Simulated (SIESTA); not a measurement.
HgTe:

```
CELL_PARAMETERS angstrom
4.65544 0.00000 0.00000
-2.32772 4.03173 0.00000
0.00000 0.00000 10.42319
ATOMIC_POSITIONS crystal
Hg 0.68386 0.00000 0.33333
Hg 0.00000 0.68386 0.66667
Hg 0.31614 0.31614 0.00000
Te 0.51443 0.00000 0.83333
Te 0.00000 0.51443 0.16667
Te 0.48557 0.48557 0.50000
```

Measurements of this composition are mostly on another form, of space group No. 216.

Base run:

```yaml
Program: SIESTA 5.4.2
Functional: PBEsol
Potentials_or_basis: PseudoDojo 0.4 standard (PBEsol files)
Basis: DZP (energy shift 0.003 Ry; two zetas on semicore shells)
Grid_cutoff: 800 Ry
Energy_shift: 0.003 Ry
k_mesh: 7 × 7 × 3
Occupations: fermi-dirac, width 0.05 eV
Spin: no spin polarisation
```

Its results: band gap on the k mesh 0.71 eV, indirect (least direct gap 0.87 eV); pressure -2.2 GPa; largest force 0.413 eV/Å.

Question: The run is repeated on the same cell with these changes: functional from PBEsol to LDA; potentials or basis from PseudoDojo 0.4 standard (PBEsol files) to PseudoDojo 0.4 standard (LDA files). What comes out?

Answer: Band gap on the k mesh 0.66 eV, indirect (least direct gap 0.83 eV); pressure -3.8 GPa; largest force 0.281 eV/Å.

Caveats: short orbitals over semicore shells can move pressures by several GPa; the valence orbitals were made in a potential fitted to the semicore shell under them, which widens gaps by tenths of an eV or more; spin-orbit coupling is left out, which moves the levels of the heavy elements; the basis of atomic orbitals isn't converged, which shifts pressures, moduli and gaps.

Not every run made on this cell is shown here.

Wall times with 6 atoms in the input: LDA band structure, 68 s; PBEsol band structure, 77 s. They ran on one thread of Arm Neoverse V1. Launch command: `siesta HgTe.fdf > HgTe.out 2>&1`. This isn't a like-for-like benchmark. The hosts were shared with other jobs.
